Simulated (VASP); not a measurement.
# ZnCu₂SnSe₄: core-level shifts with a core hole

ZnCu₂SnSe₄, I-4 (no. 82), 16 atoms in the cell. PBE, core levels, final state with a core hole; PAW potentials Cu, Sn_d, Se, Zn (PBE set).

Element with the hole: Cu; Shell: 2p; Electrons taken from the shell: 0.25; Excited electron: removed; Cell repeated: 1 × 1 × 2.

## Input

INCAR:
```
SYSTEM = ZnCu2SnSe4
GGA = PE
PREC = Accurate
ENCUT = 350
EDIFF = 1E-5
LREAL = .False.
LASPH = .True.
ALGO = Normal
NELM = 120
LWAVE = .False.
LCHARG = .False.
ISMEAR = 0
SIGMA = 0.05
ICORELEVEL = 2
CLNT = 1
CLN = 2
CLL = 1
CLZ = 0.25
NBANDS = 88
NELECT = 144.0
```

KPOINTS:
```
k-points
0
Gamma
  3 3 3
```

POSCAR.step1:
```
ZnCu2SnSe4
1.0
   -2.8856370000      2.8856370000      5.7398310000
    2.8856370000     -2.8856370000      5.7398310000
    5.7712740000      5.7712740000    -11.4796620000
Cu Cu Sn Se Zn
1 3 2 8 2
Direct
    0.0000000000      0.0000000000      0.0000000000
    0.0000000000      0.0000000000      0.5000000000
    0.2500000000      0.7500000000      0.2500000000
    0.2500000000      0.7500000000      0.7500000000
    0.5000000000      0.5000000000      0.0000000000
    0.5000000000      0.5000000000      0.5000000000
    0.3634660000      0.8897130000      0.4966100000
    0.3634660000      0.8897130000      0.9966100000
    0.8964930000      0.3702460000      0.0033900000
    0.8964930000      0.3702460000      0.5033900000
    0.1102870000      0.1035070000      0.2368765000
    0.1102870000      0.1035070000      0.7368765000
    0.6297540000      0.6365340000      0.2631235000
    0.6297540000      0.6365340000      0.7631235000
    0.7500000000      0.2500000000      0.2500000000
    0.7500000000      0.2500000000      0.7500000000
```

POSCAR.step2:
```
ZnCu2SnSe4
1.0
   -2.8856370000      2.8856370000      5.7398310000
    2.8856370000     -2.8856370000      5.7398310000
    5.7712740000      5.7712740000    -11.4796620000
Cu Cu Sn Se Zn
1 3 2 8 2
Direct
    0.2500000000      0.7500000000      0.2500000000
    0.0000000000      0.0000000000      0.0000000000
    0.0000000000      0.0000000000      0.5000000000
    0.2500000000      0.7500000000      0.7500000000
    0.5000000000      0.5000000000      0.0000000000
    0.5000000000      0.5000000000      0.5000000000
    0.3634660000      0.8897130000      0.4966100000
    0.3634660000      0.8897130000      0.9966100000
    0.8964930000      0.3702460000      0.0033900000
    0.8964930000      0.3702460000      0.5033900000
    0.1102870000      0.1035070000      0.2368765000
    0.1102870000      0.1035070000      0.7368765000
    0.6297540000      0.6365340000      0.2631235000
    0.6297540000      0.6365340000      0.7631235000
    0.7500000000      0.2500000000      0.2500000000
    0.7500000000      0.2500000000      0.7500000000
```

Commands (each step's output is kept before the next begins):
```
cat potpaw_PBE.64/Cu/POTCAR potpaw_PBE.64/Cu/POTCAR potpaw_PBE.64/Sn_d/POTCAR potpaw_PBE.64/Se/POTCAR potpaw_PBE.64/Zn/POTCAR > POTCAR
cp POSCAR.step1 POSCAR
mpirun -np 4 vasp_std > vasp.out
rm WAVECAR CHG
cp POSCAR.step2 POSCAR
mpirun -np 4 vasp_std > vasp.out
```

## Result

Cu 2p binding energy by site (the hole sits on the first atom of each POSCAR):

| Site | Against the first (eV) |
|---|---|
| first atom of POSCAR.step1 | 0.00 |
| first atom of POSCAR.step2 | -0.03 |

VASP 6.6.1 took 181 s on 4 cores (Intel Xeon 6975P-C (Granite Rapids)), a shared host.
